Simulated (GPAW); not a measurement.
Here is a GPAW 26.7.0 calculation.

The input run.py:

```python
from ase import Atoms
from ase.dft.bandgap import bandgap
from ase.io import write
from ase.units import GPa
from gpaw import GPAW, PW, setup_paths

setup_paths.insert(0, '.')

atoms = Atoms(['Au', 'In', 'In'],
              cell=[[0.0, 3.251, 3.251],
                    [3.251, 0.0, 3.251],
                    [3.251, 3.251, 0.0]],
              scaled_positions=[[0.0, 0.0, 0.0],
                                [0.75, 0.75, 0.75],
                                [0.25, 0.25, 0.25]],
              pbc=True)

calc = GPAW(mode=PW(600),
            xc='PBEsol',
            kpts={'size': (7, 7, 7), 'gamma': True},
            occupations={'name': 'fermi-dirac', 'width': 0.05},
            nbands=32,
            convergence={'density': 1e-05, 'energy': 1e-05},
            maxiter=150,
            txt='gpaw.txt')
atoms.calc = calc
energy = atoms.get_potential_energy()
forces = atoms.get_forces()
stress = atoms.get_stress()
calc.write('gs.gpw')
write('result.traj', atoms)
print(f'Energy: {energy:.6f} eV')
print('Forces (eV/A):')
print(forces.round(4))
print('Stress (GPa):', (stress / GPa).round(3))
print('Fermi level:', round(calc.get_fermi_level(), 4), 'eV')
print(f'Gap: {bandgap(calc)[0]:.4f} eV, direct: {bandgap(calc, direct=True)[0]:.4f} eV')

path = atoms.cell.bandpath('GXWKGLUWLK,UX', npoints=80, eps=1e-4)
bs_calc = calc.fixed_density(kpts=path, symmetry='off', nbands=48,
                             convergence={'bands': 'CBM+6.0', 'eigenstates': 1e-6}, txt='bands.txt')
bs = bs_calc.band_structure()
bs.write('bs.json')
print(f'Gap on the path: {bandgap(bs_calc)[0]:.4f} eV')
```

Potentials or basis: PAW data sets generated in the run's folder for this functional, pw.

Command:

```bash
$ gpaw-setup -f PBEsol Au In
$ OMP_NUM_THREADS=1 python run.py
```

Q: What does it give for the band gap along the path?

A: None (metal or under the smearing width).

Q: Estimate the pressure.

A: 1.1 GPa.

Levels at the corners of the path, in eV from the Fermi level:
| point | band 17 | band 18 | band 19 | band 20 | band 21 | band 22 |
| --- | --- | --- | --- | --- | --- | --- |
| Γ | 0.32 | 3.03 | 3.03 | 3.03 | 3.70 | 3.70 |
| X | -4.29 | -1.97 | -1.97 | -0.28 | 2.37 | 8.97 |
| W | -3.96 | -3.96 | -2.21 | 3.62 | 3.62 | 5.05 |
| K | -4.37 | -3.42 | -1.22 | 1.03 | 4.38 | 6.61 |
| Γ | 0.32 | 3.03 | 3.03 | 3.03 | 3.70 | 3.70 |
| L | -4.71 | 0.81 | 0.81 | 1.75 | 2.76 | 3.58 |
| U | -4.37 | -3.42 | -1.22 | 1.03 | 4.38 | 6.61 |
| W | -3.96 | -3.96 | -2.21 | 3.62 | 3.62 | 5.05 |
| L | -4.71 | 0.81 | 0.81 | 1.75 | 2.76 | 3.58 |
| K | -4.37 | -3.42 | -1.22 | 1.03 | 4.38 | 6.61 |
| U | -4.37 | -3.42 | -1.22 | 1.03 | 4.38 | 6.61 |
| X | -4.29 | -1.97 | -1.97 | -0.28 | 2.37 | 8.97 |

Caveat: with these Cu and Au data sets, volumes or pressures lay over 1.5 % or 2 GPa off other programs in two to four cells of ten; spin-orbit coupling is left out, which moves the levels of the heavy elements.

The PBEsol band structure behind this (3 atoms in its input) took 2.1 min on one thread of Arm Neoverse V2. The host was shared, so the time is rough.
